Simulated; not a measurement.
# BAs: energy and pressure over a range of volumes

How stiff is BAs, and at what volume does the pressure vanish? The cell is scaled evenly, atoms carried along, and solved with LAPW, PAW and all-electron datasets made for the crystal.

Computed with an electronic-structure code (DFT PBE, scalar-relativistic, unless a step's input says otherwise).

1 further run of the same task is left out (set aside as unsound or not needed).

**The experiment to reproduce.**

From “Basic Physical Properties of Cubic Boron Arsenide”, 2019, arxiv:1911.11281, for a bulk crystal of BAs: bulk modulus 148 GPa.

How close the calculation comes is told below.

### 1 Starting point

Symmetry: F-43m, No. 216, cubic system. Conventional cell: a = 4.809 Å, b = 4.809 Å, c = 4.809 Å, α = 90.00°, β = 90.00°, γ = 90.00°. B (site symmetry -43m) is surrounded by 4 As at 2.08 Å. As (site symmetry -43m) has 4 B at 2.08 Å as nearest neighbours.

Coordinates:

```cif
data_structure
_symmetry_space_group_name_H-M 'P 1'
_symmetry_Int_Tables_number 1
_cell_length_a 3.4007
_cell_length_b 3.4007
_cell_length_c 3.4007
_cell_angle_alpha 60.000
_cell_angle_beta 60.000
_cell_angle_gamma 60.000
_cell_volume 27.81
loop_
_atom_site_label
_atom_site_type_symbol
_atom_site_fract_x
_atom_site_fract_y
_atom_site_fract_z
_atom_site_occupancy
B1 B 0.00000 0.00000 0.00000 1
As1 As 0.25000 0.25000 0.25000 1
```

The cell was relaxed by PAW from a hypothetical start (zincblende type); it needn't be the stable phase of this composition.

Atoms are numbered in the order of the input: B1, As2.

### 2 Volume × 0.9405, LAPW

input.yaml reads:

```yaml
crystal:
  lattice:
    - [0.0, 2.3559877699, 2.3559877699]
    - [2.3559877699, 0.0, 2.3559877699]
    - [2.3559877699, 2.3559877699, 0.0]
  atoms:
    - { symbol: B, position: [0.0, 0.0, 0.0] }
    - { symbol: As, position: [0.25, 0.25, 0.25] }
kpoints:
  mp_grid: { grid: [15, 15, 15] }
scf:
  occupations: { method: fermi_dirac, width: 0.08 }
hamiltonian:
  xc: pbe
  pseudopotentials: { kind: all_electron, lapw: { basis_error: 0.00025 } }
output:
  forces: true
  stress: true
  eigenvalues: true
```

Output, cut to the lines that bear on the results:

```text
LAPW: plane waves up to 10.060 Å⁻¹, error target 2.5e-4 eV per atom; small_component_spin mean_spin; B in spheres of 0.847 Å, 5 of its electrons in bands, Dirac shells []; As in spheres of 1.193 Å, 23 of its electrons in bands, Dirac shells []
[...]
Pseudopotentials: kind: all_electron
Pseudopotential: B, LAPW, valence charge 5, Koelling and Harmon's equation, gaussian nucleus
Pseudopotential: As, LAPW, valence charge 23, Koelling and Harmon's equation, gaussian nucleus
Functional definition: PBE
[...]
Crystal: 2 atoms, lattice volume = 26.155 Å³
Basis set: ecut = 385.56395391304926 eV, 459 PW (Γ), exchange–correlation at level 2
Bands: 18, of which v1, the nominal top of the filled ones, is band 14 counted from 1 (13 counted from 0)
Symmetry: 24 space group operations
Space group: F-43m (ITA 216), of the structure as read, at distance tolerance 3.0e-5 Å
k-points: 120 of 3375 (time reversal used)
[...]
SCF iter   1: F=—  HF=-62200.826544 eV  |F-HF|=—  |Δ(HF+E_count)|=         —  Δρ=7.71e-2  dr2=2.03e0  ethr=7.23e-3  ⟨swp⟩=2.0  Hψ=14278  notcnv=0
[...]
the basis was enlarged: its passes take 264.3 KiB over the memory plan, 1 of 1 planned eigensolver slots
[...]
SCF iter   7: F=-62200.128738 eV  HF=-62200.128738 eV  |F-HF|=1.47e-8  |Δ(HF+E_count)|=   1.67e-6  Δρ=6.62e-6  dr2=9.34e-9  ethr=4.15e-9  ⟨swp⟩=3.0  Hψ=6086  notcnv=0
[...]
SCF converged after 7 iterations
Free energy (F): -62200.128738 eV
[...]
E sigma→0 (E₀):  -62200.128734 eV
Entropy (-TS):   -0.000007 eV (-0.003 meV/atom)
Fermi energy:    12.974677 eV
[...]
--- Forces (eV/Å), atoms counted from 1 ---
  atom   1  B      0.00000000    -0.00000000     0.00000000
  atom   2  As    -0.00000000     0.00000000     0.00000000
[...]
--- Stress (GPa, compression-positive) ---
        9.096037      -0.000000      -0.000000
       -0.000000       9.096037       0.000000
       -0.000000       0.000000       9.096037
  P = ⅓ Tr σ = 9.0960 GPa (90.960 kbar)
--- Band table (eV; the first three rows and the last of 120) ---
  k-point 0: bands = ["-173.0204", "-161.2104", "-116.3949", "-116.3949", "-116.3949", "-23.4679", "-23.4679", "-23.4679", "-23.4422", "-23.4422", "-3.3620", "12.4176", "12.4176", "12.4176", "15.7551", "15.7551", "15.7551", "17.6311"]
[...]
```

Run time: 41 s. Hardware: 1 thread, shared host.

Result: pressure 9.10 GPa; gap on the k mesh 1.14 eV (an odd mesh misses the zone boundary).

### 3 Volume × 0.9405, PAW

input.yaml, as its differences from that of step 2:

```diff
@@ -14,3 +14,3 @@
   xc: pbe
-  pseudopotentials: { kind: all_electron, lapw: { basis_error: 0.00025 } }
+  pseudopotentials: { kind: paw }
 output:
@@ -19 +19,2 @@
   eigenvalues: true
+  efg: { contact_densities: true }
```

Output:

```text
Engine: dft
Pseudopotentials: kind: paw
Pseudopotential: B, paw, valence charge 3, recommended cutoff 420 eV (normal)
Pseudopotential: As, paw, valence charge 15, recommended cutoff 420 eV (normal)
[... 1 set-up line as earlier in the session ...]
  parameter kappa = 0.804
  parameter beta = 0.06672455060314922
  exchange = pbe_x(kappa = kappa, mu = beta*pi^2/3)
  correlation = pbe_c(beta = beta)
Crystal: 2 atoms, lattice volume = 26.155 Å³
Basis set: ecut = 420 eV, 531 PW (Γ), exchange–correlation on 48×48×48 points (8 copies of the dense FFT grid, shifted against one another)
Bands: 13, of which v1, the nominal top of the filled ones, is band 9 counted from 1 (8 counted from 0)
[... 2 set-up lines as earlier in the session ...]
k-points: 120 of 3375 (time reversal used)
Non-local potential: B, projectors of the file, l = 0: 2, l = 1: 2, l = 2: 1
Non-local potential: As, projectors of the file, l = 0: 2, l = 1: 2, l = 2: 3, l = 3: 1
PAW form: soft (Blöchl's): semilocal exchange-correlation on the pseudo side does not see the compensation charge
PAW one-centre angular grid: B, 110 points (default); XC on 64 Gauss nodes
PAW one-centre angular grid: As, 590 points (default); XC on 64 Gauss nodes
Initial density: superposition of atomic densities (neutral atoms: chi_scale 0, normalization atom), corrected by the library's trained network
Initial wavefunctions: pseudopotential atomic-orbital guess
Functional: x = pbe(κ = 0.804, μ = 0.2195149727645171), c = pbe(β = 0.06672455060314922)
SCF iter   1: F=—  HF=-5012.060462 eV  |F-HF|=—  |Δ(HF+E_count)|=         —  Δρ=9.54e-4  dr2=1.86e-4  ethr=1.77e-3  ⟨swp⟩=5.1  Hψ=9009  notcnv=0
preconditioner: auto → none  [insulator: Δε(μ)=1.143 eV  Ē_g=12.744 eV  σ=0.080 eV  W_gap=1.00  n_scr=8 (ndim 8)  ℏωp=20.5 eV  f_vac=0.000  D(μ)=0.00/eV (n_scr^D=0)  ε∞_Penn≈3.6]
SCF iter   2: F=—  HF=-5012.060540 eV  |F-HF|=—  |Δ(HF+E_count)|=   7.86e-5  Δρ=5.51e-4  dr2=5.52e-5  ethr=1.04e-6  ⟨swp⟩=2.2  Hψ=3558  notcnv=0
SCF iter   3: F=—  HF=-5012.060550 eV  |F-HF|=—  |Δ(HF+E_count)|=   9.94e-6  Δρ=3.15e-4  dr2=1.16e-5  ethr=3.07e-7  ⟨swp⟩=2.0  Hψ=2615  notcnv=0
SCF iter   4: F=—  HF=-5012.060583 eV  |F-HF|=—  |Δ(HF+E_count)|=   3.33e-5  Δρ=7.30e-5  dr2=1.57e-6  ethr=6.45e-8  ⟨swp⟩=2.0  Hψ=2643  notcnv=0
SCF iter   5: F=—  HF=-5012.060581 eV  |F-HF|=—  |Δ(HF+E_count)|=   2.07e-6  Δρ=3.16e-5  dr2=3.45e-7  ethr=8.72e-9  ⟨swp⟩=2.0  Hψ=2590  notcnv=0
SCF iter   6: F=-5012.060581 eV  HF=-5012.060581 eV  |F-HF|=2.65e-8  |Δ(HF+E_count)|=   1.90e-7  Δρ=8.27e-6  dr2=1.35e-8  ethr=5.56e-10  ⟨swp⟩=5.0  Hψ=7317  notcnv=0
SCF 1 converged in 6 iterations: F = -5012.060581 eV  dr2 = 1.35e-8
SCF converged after 6 iterations
Free energy (F): -5012.060581 eV
Harris-Foulkes:  -5012.060581 eV  (|F-HF|=2.65e-8)
Internal energy: -5012.060574 eV  (E = F + TS)
E sigma→0 (E₀):  -5012.060578 eV
Entropy (-TS):   -0.000007 eV (-0.003 meV/atom)
Fermi energy:    12.350105 eV
--- Per-component energies (eV) ---
  E_band       = -200.224414
  E_kinetic    = 153.926303
  E_local      = -1657.659682  (includes V_loc(G=0)·N_el)
  E_nonlocal   = -657.708415
  E_hartree    = 926.402918
  E_xc         = -112.107777
  E_vxc        = -118.554325  (∫ρ·V_xc dr)
  E_paw        = -1915.323524  (= ΣΔE_a)
  E_vpaw       = 226.971539  (= ΣTr[D̂ρ^β])
  E_aug_tail   = 0.000002  (compensation charges beyond the density's cutoff)
  E_ewald      = -1749.590398
  E_smearing   = -0.000007  (= −TS)
  E_closure    = 0.000000  (closes the sum)
  Σ components = -5012.060581   (vs F -5012.060581, Δ=0.00e0)
--- Forces (eV/Å), atoms counted from 1 ---
  atom   1  B      0.00000000    -0.00000000     0.00000000
  atom   2  As     0.00000000    -0.00000000     0.00000000
  max |Σ_I F_I| component: 5.60e-16 eV/Å
--- Stress (GPa, compression-positive) ---
        9.143024       0.000000      -0.000000
        0.000000       9.143024       0.000000
        0.000000       0.000000       9.143024
  P = ⅓ Tr σ = 9.1430 GPa (91.430 kbar)
--- PAW observables at the nuclei: V_zz in 10²¹ V/m², potentials from the cell's mean, atoms counted from 1 ---
  atom   1  B  V_zz =    -0.000000   η = 0.0000   by run symmetry: forbidden
            electrostatic potential = -327.660885 V   contact ρ = 486.258773 e/Å³
  atom   2  As V_zz =    -0.000000   η = 0.0000   by run symmetry: forbidden
            electrostatic potential = -4516.970721 V   contact ρ = 235479.387011 e/Å³
--- Band table (eV; the first three rows and the last of 120) ---
  k-point 0: bands = ["-24.0747", "-24.0747", "-24.0747", "-24.0486", "-24.0486", "-3.9910", "11.7943", "11.7943", "11.7943", "15.1283", "15.1283", "15.1283", "16.9962"]
  k-point 1: bands = ["-24.0745", "-24.0743", "-24.0743", "-24.0486", "-24.0486", "-3.9150", "11.0722", "11.6419", "11.6419", "15.3003", "15.3284", "15.3284", "17.3629"]
  k-point 2: bands = ["-24.0740", "-24.0732", "-24.0732", "-24.0485", "-24.0485", "-3.6886", "9.5888", "11.2865", "11.2865", "15.3403", "15.7951", "15.7951", "18.2910"]
  k-point 119: bands = ["-24.0709", "-24.0659", "-24.0565", "-24.0518", "-24.0450", "0.5356", "3.5676", "5.8880", "6.6614", "16.6709", "17.9606", "18.8700", "19.4434"]
```

Run time: 5.5 s. Hardware: 1 thread, shared host.

This run gives: pressure 9.14 GPa; gap on the k mesh 1.14 eV (an odd mesh misses the zone boundary).

### 4 Volume × 0.9405, crystal datasets

input.yaml, as its differences from that of step 3:

```diff
@@ -14,3 +14,3 @@
   xc: pbe
-  pseudopotentials: { kind: paw }
+  pseudopotentials: { kind: all_electron, datasets: crystal }
 output:
```

Output, cut to the lines that bear on the results:

```text
[...]
[... 1 set-up line as earlier in the session ...]
Pseudopotential: B, paw, valence charge 3, recommended cutoff 260 eV (normal), Koelling and Harmon's equation, gaussian nucleus
Pseudopotential: As, paw, valence charge 15, recommended cutoff 260 eV (normal), Koelling and Harmon's equation, gaussian nucleus
[... 1 set-up line as earlier in the session ...]
[...]
Crystal: 2 atoms, lattice volume = 26.155 Å³
Basis set: ecut = 260 eV, 259 PW (Γ), exchange–correlation on 40×40×40 points (8 copies of the dense FFT grid, shifted against one another)
Bands: 8, of which v1, the nominal top of the filled ones, is band 4 counted from 1 (3 counted from 0)
[... 2 set-up lines as earlier in the session ...]
k-points: 120 of 3375 (time reversal used)
[...]
--- Forces (eV/Å), atoms counted from 1 ---
  atom   1  B      0.00000000     0.00000000     0.00000000
  atom   2  As    -0.00000000    -0.00000000     0.00000000
[...]
--- Stress (GPa, compression-positive) ---
        9.095337       0.000000      -0.000000
        0.000000       9.095337       0.000000
       -0.000000       0.000000       9.095337
  P = ⅓ Tr σ = 9.0953 GPa (90.953 kbar)
  It holds what live shells' own plane waves past their cutoff add
--- PAW observables at the nuclei: V_zz in 10²¹ V/m², potentials from the cell's mean, atoms counted from 1 ---
  atom   1  B  V_zz =    +0.000000   η = 0.0000   by run symmetry: forbidden
            electrostatic potential = -327.706489 V   contact ρ = 486.280979 e/Å³
  atom   2  As V_zz =    +0.000000   η = 0.0000   by run symmetry: forbidden
            electrostatic potential = -4516.845368 V   contact ρ = 235550.696657 e/Å³
--- Band table (eV; the first three rows and the last of 120) ---
  k-point 0: bands = ["-3.3620", "12.4175", "12.4175", "12.4175", "15.7551", "15.7551"]
[...]
```

Run time: 9.3 s. Hardware: 1 thread, shared host.

Result: pressure 9.10 GPa; gap on the k mesh 1.14 eV (an odd mesh misses the zone boundary).

### 5 Volume × 0.98, LAPW

input.yaml reads:

```yaml
crystal:
  lattice:
    - [0.0, 2.3885194947, 2.3885194947]
    - [2.3885194947, 0.0, 2.3885194947]
    - [2.3885194947, 2.3885194947, 0.0]
  atoms:
    - { symbol: B, position: [0.0, 0.0, 0.0] }
    - { symbol: As, position: [0.25, 0.25, 0.25] }
kpoints:
  mp_grid: { grid: [15, 15, 15] }
scf:
  occupations: { method: fermi_dirac, width: 0.08 }
hamiltonian:
  xc: pbe
  pseudopotentials: { kind: all_electron, lapw: { basis_error: 0.00025 } }
output:
  forces: true
  stress: true
  eigenvalues: true
```

Output, cut to the lines that bear on the results:

```text
LAPW: plane waves up to 9.898 Å⁻¹, error target 2.5e-4 eV per atom; small_component_spin mean_spin; B in spheres of 0.860 Å, 5 of its electrons in bands, Dirac shells []; As in spheres of 1.208 Å, 23 of its electrons in bands, Dirac shells []
[...]
[... 4 set-up lines as earlier in the session ...]
[...]
Crystal: 2 atoms, lattice volume = 27.253 Å³
Basis set: ecut = 373.2433570968154 eV, 459 PW (Γ), exchange–correlation at level 2
Bands: 18, of which v1, the nominal top of the filled ones, is band 14 counted from 1 (13 counted from 0)
[... 2 set-up lines as earlier in the session ...]
[...]
SCF iter   7: F=-62200.168529 eV  HF=-62200.168529 eV  |F-HF|=1.50e-8  |Δ(HF+E_count)|=   1.68e-6  Δρ=6.65e-6  dr2=1.02e-8  ethr=4.08e-9  ⟨swp⟩=3.0  Hψ=6090  notcnv=0
[...]
SCF converged after 7 iterations
Free energy (F): -62200.168529 eV
[...]
E sigma→0 (E₀):  -62200.168526 eV
Entropy (-TS):   -0.000006 eV (-0.003 meV/atom)
Fermi energy:    12.302741 eV
[...]
--- Forces (eV/Å), atoms counted from 1 ---
  atom   1  B      0.00000000    -0.00000000     0.00000000
  atom   2  As    -0.00000000     0.00000000    -0.00000000
[...]
--- Stress (GPa, compression-positive) ---
        2.728204      -0.000000      -0.000000
       -0.000000       2.728204       0.000000
       -0.000000       0.000000       2.728204
  P = ⅓ Tr σ = 2.7282 GPa (27.282 kbar)
--- Band table (eV; the first three rows and the last of 120) ---
  k-point 0: bands = ["-173.6638", "-162.0344", "-117.0374", "-117.0374", "-117.0374", "-24.1023", "-24.1023", "-24.1023", "-24.0803", "-24.0803", "-3.6741", "11.7237", "11.7237", "11.7237", "15.0080", "15.0080", "15.0080", "16.4080"]
[...]
```

Wall time 39 s (1 thread, shared host).

In short: pressure 2.73 GPa; gap on the k mesh 1.19 eV (an odd mesh misses the zone boundary).

### 6 Volume × 0.98, PAW

input.yaml, as its differences from that of step 5:

```diff
@@ -14,3 +14,3 @@
   xc: pbe
-  pseudopotentials: { kind: all_electron, lapw: { basis_error: 0.00025 } }
+  pseudopotentials: { kind: paw }
 output:
@@ -19 +19,2 @@
   eigenvalues: true
+  efg: { contact_densities: true }
```

Output, cut to the lines that bear on the results:

```text
[...]
[... 4 set-up lines as earlier in the session ...]
[...]
Crystal: 2 atoms, lattice volume = 27.253 Å³
Basis set: ecut = 420 eV, 531 PW (Γ), exchange–correlation on 48×48×48 points (8 copies of the dense FFT grid, shifted against one another)
Bands: 13, of which v1, the nominal top of the filled ones, is band 9 counted from 1 (8 counted from 0)
[... 2 set-up lines as earlier in the session ...]
k-points: 120 of 3375 (time reversal used)
[...]
SCF iter   1: F=—  HF=-5012.100578 eV  |F-HF|=—  |Δ(HF+E_count)|=         —  Δρ=8.01e-4  dr2=1.06e-4  ethr=1.77e-3  ⟨swp⟩=5.1  Hψ=8894  notcnv=0
[...]
--- Forces (eV/Å), atoms counted from 1 ---
  atom   1  B      0.00000000    -0.00000000     0.00000000
  atom   2  As     0.00000000    -0.00000000     0.00000000
[...]
--- Stress (GPa, compression-positive) ---
        2.767426      -0.000000       0.000000
        0.000000       2.767426       0.000000
       -0.000000       0.000000       2.767426
  P = ⅓ Tr σ = 2.7674 GPa (27.674 kbar)
--- PAW observables at the nuclei: V_zz in 10²¹ V/m², potentials from the cell's mean, atoms counted from 1 ---
  atom   1  B  V_zz =    -0.000000   η = 0.0000   by run symmetry: forbidden
            electrostatic potential = -326.801375 V   contact ρ = 486.289919 e/Å³
  atom   2  As V_zz =    -0.000000   η = 0.0000   by run symmetry: forbidden
            electrostatic potential = -4516.290395 V   contact ρ = 235480.812563 e/Å³
--- Band table (eV; the first three rows and the last of 120) ---
  k-point 0: bands = ["-24.6858", "-24.6858", "-24.6858", "-24.6635", "-24.6635", "-4.2779", "11.1252", "11.1252", "11.1252", "14.4062", "14.4062", "14.4062", "15.7984"]
[...]
```

Run time: 5.1 s. Hardware: 1 thread, shared host.

Result: pressure 2.77 GPa; gap on the k mesh 1.18 eV (an odd mesh misses the zone boundary).

### 7 Volume × 1.02, LAPW

input.yaml reads:

```yaml
crystal:
  lattice:
    - [0.0, 2.4205839852, 2.4205839852]
    - [2.4205839852, 0.0, 2.4205839852]
    - [2.4205839852, 2.4205839852, 0.0]
  atoms:
    - { symbol: B, position: [0.0, 0.0, 0.0] }
    - { symbol: As, position: [0.25, 0.25, 0.25] }
kpoints:
  mp_grid: { grid: [15, 15, 15] }
scf:
  occupations: { method: fermi_dirac, width: 0.08 }
hamiltonian:
  xc: pbe
  pseudopotentials: { kind: all_electron, lapw: { basis_error: 0.00025 } }
output:
  forces: true
  stress: true
  eigenvalues: true
```

Output, cut to the lines that bear on the results:

```text
LAPW: plane waves up to 9.743 Å⁻¹, error target 2.5e-4 eV per atom; small_component_spin mean_spin; B in spheres of 0.873 Å, 5 of its electrons in bands, Dirac shells []; As in spheres of 1.224 Å, 23 of its electrons in bands, Dirac shells []
[...]
[... 4 set-up lines as earlier in the session ...]
[...]
Crystal: 2 atoms, lattice volume = 28.366 Å³
Basis set: ecut = 361.67550648543136 eV, 459 PW (Γ), exchange–correlation at level 2
Bands: 18, of which v1, the nominal top of the filled ones, is band 14 counted from 1 (13 counted from 0)
[... 2 set-up lines as earlier in the session ...]
[...]
SCF iter   7: F=-62200.168583 eV  HF=-62200.168582 eV  |F-HF|=1.55e-8  |Δ(HF+E_count)|=   1.74e-6  Δρ=6.68e-6  dr2=1.10e-8  ethr=4.12e-9  ⟨swp⟩=3.0  Hψ=6096  notcnv=0
[...]
SCF converged after 7 iterations
Free energy (F): -62200.168583 eV
[...]
E sigma→0 (E₀):  -62200.168580 eV
Entropy (-TS):   -0.000005 eV (-0.002 meV/atom)
Fermi energy:    11.672229 eV
[...]
--- Forces (eV/Å), atoms counted from 1 ---
  atom   1  B      0.00000000     0.00000000    -0.00000000
  atom   2  As    -0.00000000    -0.00000000     0.00000000
[...]
--- Stress (GPa, compression-positive) ---
       -2.530481       0.000000      -0.000000
        0.000000      -2.530481       0.000000
       -0.000000       0.000000      -2.530481
  P = ⅓ Tr σ = -2.5305 GPa (-25.305 kbar)
--- Band table (eV; the first three rows and the last of 120) ---
  k-point 0: bands = ["-174.2705", "-162.8125", "-117.6435", "-117.6435", "-117.6435", "-24.7012", "-24.7012", "-24.7012", "-24.6824", "-24.6824", "-3.9668", "11.0729", "11.0729", "11.0729", "14.3078", "14.3078", "14.3078", "15.2550"]
[...]
```

Run time: 38 s. Hardware: 1 thread, shared host.

Result: pressure -2.53 GPa; gap on the k mesh 1.23 eV (an odd mesh misses the zone boundary).

(Part 1 of 2 ends here.)
